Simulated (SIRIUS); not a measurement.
CuPd (Skaergaardite) in SIRIUS: convergence with k mesh

Input of the first run (k mesh 1 × 1 × 1); the others differ in this setting and in those tied to it:

File sirius.json:

```json
{
  "control": {
    "processing_unit": "cpu",
    "std_evp_solver_name": "lapack",
    "gen_evp_solver_name": "lapack",
    "verbosity": 2,
    "print_forces": true,
    "ortho_rf": true,
    "use_second_variation": true,
    "rmt_max": 3.0,
    "num_bands_to_print": 24,
    "save_wf": true
  },
  "parameters": {
    "electronic_structure_method": "full_potential_lapwlo",
    "xc_functionals": ["XC_GGA_X_PBE_SOL", "XC_GGA_C_PBE_SOL"],
    "core_relativity": "dirac",
    "valence_relativity": "iora",
    "num_fv_states": 30,
    "smearing": "fermi_dirac",
    "smearing_width": 0.0018374661,
    "pw_cutoff": 20,
    "gk_cutoff": 3.78,
    "lmax_apw": 11,
    "lmax_rho": 8,
    "lmax_pot": 8,
    "num_mag_dims": 0,
    "auto_rmt": 0,
    "ngridk": [1, 1, 1],
    "shiftk": [0, 0, 0],
    "num_dft_iter": 80,
    "energy_tol": 1e-07,
    "density_tol": 1e-05,
    "use_symmetry": true
  },
  "settings": {"tol_ne": 1e-10},
  "iterative_solver": {"type": "exact"},
  "mixer": {"type": "anderson", "beta": 0.5, "max_history": 8},
  "unit_cell": {
    "lattice_vectors": [[5.6465016604, 0.0, 0.0], [0.0, 5.6465016604, 0.0], [0.0, 0.0, 5.6465016604]],
    "atom_types": ["Cu", "Pd"],
    "atom_files": {"Cu": "Cu.json", "Pd": "Pd.json"},
    "atoms": {"Cu": [[0.0, 0.0, 0.0]], "Pd": [[0.5, 0.5, 0.5]]}
  }
}
```

Cu.json

```json
{
  "name": "copper",
  "symbol": "Cu",
  "number": 29,
  "mass": 63.546,
  "rmin": 1e-06,
  "rmt": 2.33,
  "nrmt": 800,
  "rinf": 15.61,
  "core": "1s2s2p",
  "valence": [
    {"basis": [{"enu": 0.09, "dme": 0, "n": 0, "auto": 0}, {"enu": 0.09, "dme": 1, "n": 0, "auto": 0}]},
    {"l": 0, "n": 1, "basis": [{"enu": 0.19, "dme": 0, "n": 0, "auto": 0}]},
    {"l": 1, "n": 2, "basis": [{"enu": 0.19, "dme": 0, "n": 0, "auto": 0}]},
    {"l": 2, "n": 3, "basis": [{"enu": 0.19, "dme": 0, "n": 0, "auto": 0}]},
    {"l": 3, "n": 4, "basis": [{"enu": 0.19, "dme": 0, "n": 0, "auto": 0}]}
  ],
  "lo": [
    {"l": 0, "basis": [{"enu": 0.19, "dme": 0, "n": 0, "auto": 0}, {"enu": 0.19, "dme": 1, "n": 0, "auto": 0}]},
    {
      "l": 0,
      "basis": [{"enu": -3.8159, "dme": 0, "n": 3, "auto": 1}, {"enu": -3.8159, "dme": 1, "n": 3, "auto": 1}]
    },
    {
      "l": 0,
      "basis": [{"enu": -3.8159, "dme": 1, "n": 3, "auto": 1}, {"enu": 0.19, "dme": 0, "n": 0, "auto": 0}]
    },
    {"l": 0, "basis": [{"enu": 0.19, "dme": 0, "n": 0, "auto": 0}, {"enu": 3.1372, "dme": 0, "n": 0, "auto": 0}]},
    {"l": 1, "basis": [{"enu": 0.19, "dme": 0, "n": 0, "auto": 0}, {"enu": 0.19, "dme": 1, "n": 0, "auto": 0}]},
    {
      "l": 1,
      "basis": [{"enu": -2.2753, "dme": 0, "n": 3, "auto": 1}, {"enu": -2.2753, "dme": 1, "n": 3, "auto": 1}]
    },
    {
      "l": 1,
      "basis": [{"enu": -2.2753, "dme": 1, "n": 3, "auto": 1}, {"enu": 0.19, "dme": 0, "n": 0, "auto": 0}]
    },
    {"l": 1, "basis": [{"enu": 0.19, "dme": 0, "n": 0, "auto": 0}, {"enu": 3.5793, "dme": 0, "n": 0, "auto": 0}]},
    {"l": 2, "basis": [{"enu": 0.19, "dme": 0, "n": 0, "auto": 0}, {"enu": 0.19, "dme": 1, "n": 0, "auto": 0}]},
    {"l": 2, "basis": [{"enu": 0.19, "dme": 1, "n": 0, "auto": 0}, {"enu": 0.19, "dme": 2, "n": 0, "auto": 0}]},
    {"l": 2, "basis": [{"enu": 0.19, "dme": 0, "n": 0, "auto": 0}, {"enu": 3.0635, "dme": 0, "n": 0, "auto": 0}]},
    {"l": 3, "basis": [{"enu": 0.19, "dme": 0, "n": 0, "auto": 0}, {"enu": 0.19, "dme": 1, "n": 0, "auto": 0}]},
    {"l": 3, "basis": [{"enu": 0.19, "dme": 0, "n": 0, "auto": 0}, {"enu": 3.3951, "dme": 0, "n": 0, "auto": 0}]}
  ],
  "free_atom": [... radial grid and density of the free atom, the start of the SCF ...]
}
```

The input Pd.json:

```json
{
  "name": "palladium",
  "symbol": "Pd",
  "number": 46,
  "mass": 106.42,
  "rmin": 1e-06,
  "rmt": 2.48,
  "nrmt": 800,
  "rinf": 14.72,
  "core": "1s2s2p3s3p3d",
  "valence": [
    {"basis": [{"enu": 0.09, "dme": 0, "n": 0, "auto": 0}, {"enu": 0.09, "dme": 1, "n": 0, "auto": 0}]},
    {"l": 0, "n": 1, "basis": [{"enu": 0.19, "dme": 0, "n": 0, "auto": 0}]},
    {"l": 1, "n": 2, "basis": [{"enu": 0.19, "dme": 0, "n": 0, "auto": 0}]},
    {"l": 2, "n": 3, "basis": [{"enu": 0.19, "dme": 0, "n": 0, "auto": 0}]},
    {"l": 3, "n": 4, "basis": [{"enu": 0.19, "dme": 0, "n": 0, "auto": 0}]}
  ],
  "lo": [
    {"l": 0, "basis": [{"enu": 0.19, "dme": 0, "n": 0, "auto": 0}, {"enu": 0.19, "dme": 1, "n": 0, "auto": 0}]},
    {"l": 0, "basis": [{"enu": -2.78, "dme": 0, "n": 4, "auto": 1}, {"enu": -2.78, "dme": 1, "n": 4, "auto": 1}]},
    {"l": 0, "basis": [{"enu": -2.78, "dme": 1, "n": 4, "auto": 1}, {"enu": 0.19, "dme": 0, "n": 0, "auto": 0}]},
    {"l": 0, "basis": [{"enu": 0.19, "dme": 0, "n": 0, "auto": 0}, {"enu": 2.7915, "dme": 0, "n": 0, "auto": 0}]},
    {"l": 1, "basis": [{"enu": 0.19, "dme": 0, "n": 0, "auto": 0}, {"enu": 0.19, "dme": 1, "n": 0, "auto": 0}]},
    {
      "l": 1,
      "basis": [{"enu": -1.5349, "dme": 0, "n": 4, "auto": 1}, {"enu": -1.5349, "dme": 1, "n": 4, "auto": 1}]
    },
    {
      "l": 1,
      "basis": [{"enu": -1.5349, "dme": 1, "n": 4, "auto": 1}, {"enu": 0.19, "dme": 0, "n": 0, "auto": 0}]
    },
    {"l": 1, "basis": [{"enu": 0.19, "dme": 0, "n": 0, "auto": 0}, {"enu": 3.1817, "dme": 0, "n": 0, "auto": 0}]},
    {"l": 2, "basis": [{"enu": 0.19, "dme": 0, "n": 0, "auto": 0}, {"enu": 0.19, "dme": 1, "n": 0, "auto": 0}]},
    {"l": 2, "basis": [{"enu": 0.19, "dme": 1, "n": 0, "auto": 0}, {"enu": 0.19, "dme": 2, "n": 0, "auto": 0}]},
    {"l": 2, "basis": [{"enu": 0.19, "dme": 0, "n": 0, "auto": 0}, {"enu": 2.7264, "dme": 0, "n": 0, "auto": 0}]},
    {"l": 3, "basis": [{"enu": 0.19, "dme": 0, "n": 0, "auto": 0}, {"enu": 0.19, "dme": 1, "n": 0, "auto": 0}]},
    {"l": 3, "basis": [{"enu": 0.19, "dme": 0, "n": 0, "auto": 0}, {"enu": 3.0191, "dme": 0, "n": 0, "auto": 0}]}
  ],
  "free_atom": [... radial grid and density of the free atom, the start of the SCF ...]
}
```

File sirius_start.json:

```json
{
  "control": {
    "processing_unit": "cpu",
    "std_evp_solver_name": "lapack",
    "gen_evp_solver_name": "lapack",
    "verbosity": 1,
    "print_forces": false,
    "ortho_rf": true,
    "use_second_variation": true,
    "rmt_max": 3.0,
    "num_bands_to_print": 24,
    "save_wf": false
  },
  "parameters": {
    "electronic_structure_method": "full_potential_lapwlo",
    "xc_functionals": ["XC_LDA_X", "XC_LDA_C_PW"],
    "core_relativity": "dirac",
    "valence_relativity": "iora",
    "num_fv_states": 30,
    "smearing": "fermi_dirac",
    "smearing_width": 0.0055123983,
    "pw_cutoff": 20,
    "gk_cutoff": 3.02,
    "lmax_apw": 11,
    "lmax_rho": 8,
    "lmax_pot": 8,
    "num_mag_dims": 0,
    "auto_rmt": 0,
    "ngridk": [1, 1, 1],
    "shiftk": [0, 0, 0],
    "num_dft_iter": 30,
    "energy_tol": 0.01,
    "density_tol": 0.05,
    "use_symmetry": true
  },
  "settings": {"tol_ne": 1e-10},
  "iterative_solver": {"type": "exact"},
  "mixer": {"type": "anderson", "beta": 0.5, "max_history": 8},
  "unit_cell": {
    "lattice_vectors": [[5.6465016604, 0.0, 0.0], [0.0, 5.6465016604, 0.0], [0.0, 0.0, 5.6465016604]],
    "atom_types": ["Cu", "Pd"],
    "atom_files": {"Cu": "Cu.json", "Pd": "Pd.json"},
    "atoms": {"Cu": [[0.0, 0.0, 0.0]], "Pd": [[0.5, 0.5, 0.5]]}
  }
}
```

Potentials or basis: all-electron FP-LAPW, apw+lo standard.

Run with:

```sh
$ OMP_NUM_THREADS=1 sirius.scf --input=sirius_start.json --output=start.json
$ OMP_NUM_THREADS=1 sirius.scf --input=sirius.json --output=output.json --task=1
```

Hardware: 1 thread of Arm Neoverse V2 (shared host).

| k mesh | energy less the tightest run, at zero smearing (meV/atom) | SCF cycles | CPU time (s) | peak memory (GiB) |
| --- | --- | --- | --- | --- |
| 1 × 1 × 1 | -2103.28 | 9 | 32 | 0.33 |
| 3 × 3 × 3 | -109.94 | 10 | 36 | 0.34 |
| 4 × 4 × 4 | 72.65 | 13 | 55 | 0.35 |
| 5 × 5 × 5 | 3.09 | 10 | 48 | 0.35 |
| 7 × 7 × 7 | 3.87 | 10 | 46 | 0.38 |
| 9 × 9 × 9 | 3.22 | 11 | 61 | 0.42 |
| 11 × 11 × 11 | 0.00 | 10 | 69 | 0.48 |

Not settled before the last step: the energy (to 1 meV/atom). Meshes of other sizes hit other points, so gaps and Fermi surfaces needn't settle smoothly. The tightest run that finished is the yardstick and may itself not be fully converged.
